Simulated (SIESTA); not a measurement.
## FeSb2 in SIESTA: the effect of functional

FeSb2:

```xyz
6
Lattice="5.8230 0.0000 0.0000 0.0000 6.5230 0.0000 0.0000 0.0000 3.1940" Properties=species:S:1:pos:R:3 pbc="T T T"
Sb    1.8156    0.9374    1.5970
Sb    4.0074    5.5856    1.5970
Sb    4.7271    2.3241    0.0000
Sb    1.0959    4.1989    0.0000
Fe    2.9115    3.2615    1.5970
Fe    0.0000    0.0000    0.0000
```

Alike in all runs:

| Property | Result |
| --- | --- |
| Program | SIESTA 5.4.2 |
| Task | band structure |
| Basis | DZP (energy shift 0.003 Ry; two zetas on semicore shells) |
| Grid cutoff | 800 Ry |
| Energy shift | 0.003 Ry |
| k mesh | 5 × 4 × 8 |
| Occupations | fermi-dirac, width 0.05 eV |
| Spin | collinear spin, ferromagnetic start |
| Starting moments | [0.0, 0.0, 0.0, 0.0, 3.0, 3.0] μB |

| functional | potentials or basis | pressure (GPa) | moment (μB) | largest force (eV/Å) |
| --- | --- | --- | --- | --- |
| PBEsol | PseudoDojo 0.4 standard (PBEsol files) | -0.6 | 1.74 | 0.38 |
| LDA | PseudoDojo 0.4 standard (LDA files) | -4.1 | 1.23 | 0.44 |
| AM05 | PseudoDojo 0.4 standard (PBEsol files) | -1.7 | 1.42 | 0.38 |
| BLYP | PseudoDojo 0.4 standard (PBE files) | 10.7 | 1.72 | 0.29 |
| vdW-DF-cx | PseudoDojo 0.4 standard (PBE files) | ? | ? | ? |

Problem. What does the run with functional vdW-DF-cx give?

Solution. Pressure 0.5 GPa; moment 1.42 μB; largest force 0.35 eV/Å.

Caveats: short orbitals over semicore shells can move pressures by several GPa; the basis of atomic orbitals isn't converged, which shifts pressures, moduli and gaps; only a ferromagnetic start was run, and an antiferromagnetic order may lie lower in energy; the potentials were made for another functional, which shifts forces and pressure (some runs).

Wall times with 6 atoms in the input: BLYP band structure, 7.4 min; AM05 band structure, 7.6 min; vdW-DF-cx band structure, 10 min; PBEsol band structure, 10 min; LDA band structure, 13 min. They ran on one thread of AMD EPYC 7R43 (Zen 3) or Intel Xeon 6975P-C (Granite Rapids). Launch command of the longest: `siesta < FeSb2.fdf > FeSb2.out 2>&1`. This isn't a like-for-like benchmark. The hosts were shared with other jobs.
